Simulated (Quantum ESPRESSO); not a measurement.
Here is a Quantum ESPRESSO 7.5 calculation.

Contents of run.py:

```python
import numpy as np
from ase.calculators.espresso import Espresso, EspressoProfile
from ase.io import read

atoms = read('SiTe2.cif')

input_data = {
    'control': {'calculation': 'scf', 'prefix': 'pwscf', 'outdir': './tmp', 'tprnfor': True, 'tstress': True, 'disk_io': 'low'},
    'system': {'ecutwfc': 45.0, 'ecutrho': 360.0, 'nbnd': 14, 'occupations': 'smearing', 'smearing': 'fd', 'degauss': 0.00367493},
    'electrons': {'conv_thr': 6e-10, 'electron_maxstep': 120, 'mixing_beta': 0.5},
}
pseudopotentials = {'Si': 'si_pbesol_v1.uspp.F.UPF', 'Te': 'te_pbesol_v1.uspp.F.UPF'}
profile = EspressoProfile(command='mpirun -n 2 pw.x -nk 2', pseudo_dir='pseudo')
dft = Espresso(profile=profile, input_data=input_data, pseudopotentials=pseudopotentials, kpts=(8, 8, 4), koffset=(0, 0, 0))
atoms.calc = dft

from ase.optimize import LBFGS
from ase.filters import FrechetCellFilter
done = LBFGS(FrechetCellFilter(atoms), trajectory='opt.traj').run(fmax=0.02, steps=30)
print('converged', done)
print('cell (A)', np.round(atoms.cell.cellpar(), 5))
print(f'energy {atoms.get_potential_energy():.8f} eV')
print('forces (eV/A)')
print(np.round(atoms.get_forces(), 6))
print('stress (eV/A^3, Voigt)')
print(np.round(atoms.get_stress(), 8))
print(f'Fermi level {dft.get_fermi_level():.4f} eV')
```

Contents of SiTe2.cif:

```cif
data_SiTe2
_cell_length_a 3.80047037
_cell_length_b 3.80047037
_cell_length_c 7.07908640
_cell_angle_alpha 90.00000000
_cell_angle_beta 90.00000000
_cell_angle_gamma 120.00000000
_space_group_name_H-M_alt 'P1'
_space_group_name_Hall 'P 1'
_space_group_IT_number 1
loop_
_space_group_symop_operation_xyz
'x,y,z'
loop_
_atom_site_label
_atom_site_type_symbol
_atom_site_symmetry_multiplicity
_atom_site_Wyckoff_symbol
_atom_site_fract_x
_atom_site_fract_y
_atom_site_fract_z
_atom_site_occupancy
Te1 Te 1 a 0.6666666667 0.3333333333 0.2265916000 1
Te2 Te 1 a 0.3333333333 0.6666666667 0.7734084000 1
Si1 Si 1 a 0.0000000000 0.0000000000 0.0000000000 1
```

Potentials or basis: GBRV 1.5 PBEsol.

Command:

```sh
$ OMP_NUM_THREADS=1 python run.py
```

Task: Predict the space group after relaxing (to 0.05 Å).

Result: P-3m1 (No. 164).

Task: What does it give for the relaxed cell?

Result: a = 3.742 Å, b = 3.742 Å, c = 6.713 Å, α = 90.00°, β = 90.00°, γ = 120.00°.

Task: Estimate the band gap on the k mesh.

Result: None (metal or under the smearing width).

Final structure:
```
CELL_PARAMETERS angstrom
3.74169 0.00000 0.00000
-1.87085 3.24040 0.00000
0.00000 0.00000 6.71287
ATOMIC_POSITIONS crystal
Te 0.66667 0.33333 0.24273
Te 0.33333 0.66667 0.75727
Si 0.00000 0.00000 0.00000
```

 Spin-orbit coupling is left out, which matters for the levels of Te.

Run time: the PBEsol cell relaxation behind this (3 atoms in its input) took 4 min of wall time on 2 MPI ranks of Arm Neoverse V1. The host was shared with other jobs, which can slow a run.
